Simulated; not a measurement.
## ScAu₂: do energies and stresses tell the same story?

Method: DFT PBE, scalar-relativistic, plane waves, PAW.

Plane waves to 420 eV, a k mesh through Γ of 16×16×16 on the computed 3-atom cell and Gaussian smearing (0.10 eV); no spin polarisation.

Relaxed cell: I4/mmm, a = 3.570 Å, b = 3.570 Å, c = 8.815 Å, α = 90.00°, β = 90.00°, γ = 90.00°, 3 atoms in the primitive cell. Whether it is the stable form of this composition wasn't checked.

Energies at zero smearing and pressures from the stress tensor, at volumes with shape and atoms relaxed:
```tsv
V (Å³/atom)	E − E(first) (meV/atom)	P (GPa)
16.473	0.00	20.93
17.035	-61.19	14.18
17.597	-100.78	8.56
18.158	-122.36	3.90
18.720	-128.95	-0.01
19.281	-123.06	-3.24
19.843	-106.83	-5.92
20.592	-72.17	-8.78
```

Check P = −dE/dV between neighbouring volumes, and get the bulk modulus from the pressures alone.

With 1 eV/Å³ = 160.2 GPa:
| middle V (Å³/atom) | −ΔE/ΔV (GPa) | mean P (GPa) |
| --- | --- | --- |
| 16.754 | 17.458 | 17.557 |
| 17.316 | 11.294 | 11.374 |
| 17.877 | 6.157 | 6.231 |
| 18.439 | 1.878 | 1.944 |
| 19.001 | -1.680 | -1.626 |
| 19.562 | -4.630 | -4.582 |
| 20.217 | -7.416 | -7.348 |

The two differ by 0.10 GPa at most. The mean of two end pressures misses the average over a step by about ΔV² P″/12, up to 0.10 GPa here; with that taken off 0.01 GPa remains. Around V = 18.720 Å³/atom, the two neighbours give B = −V ΔP/ΔV = 18.720 × 7.14 / 1.123 = 119.0 GPa, against B0 = 118.0 GPa from the Birch–Murnaghan fit of the energies.

Spin–orbit coupling is left out, which can shift energies with elements as heavy as these.

Wall times with 3 atoms in the input, where recorded: PBE fixed-volume relaxation (7 runs), 75 s to 1.7 min each; PBE single point, 96 s; PBE cell relaxation, 2.1 min. They ran on one thread of Intel Xeon Platinum 8375C (Ice Lake). Launch command: `dft run input.yaml --threads 1 --pin off --max-ram 2560MiB --backend cpu --events-out ev --progress --plain --runs-dir out`. This isn't a like-for-like benchmark. The hosts were shared, and the program was a development build.
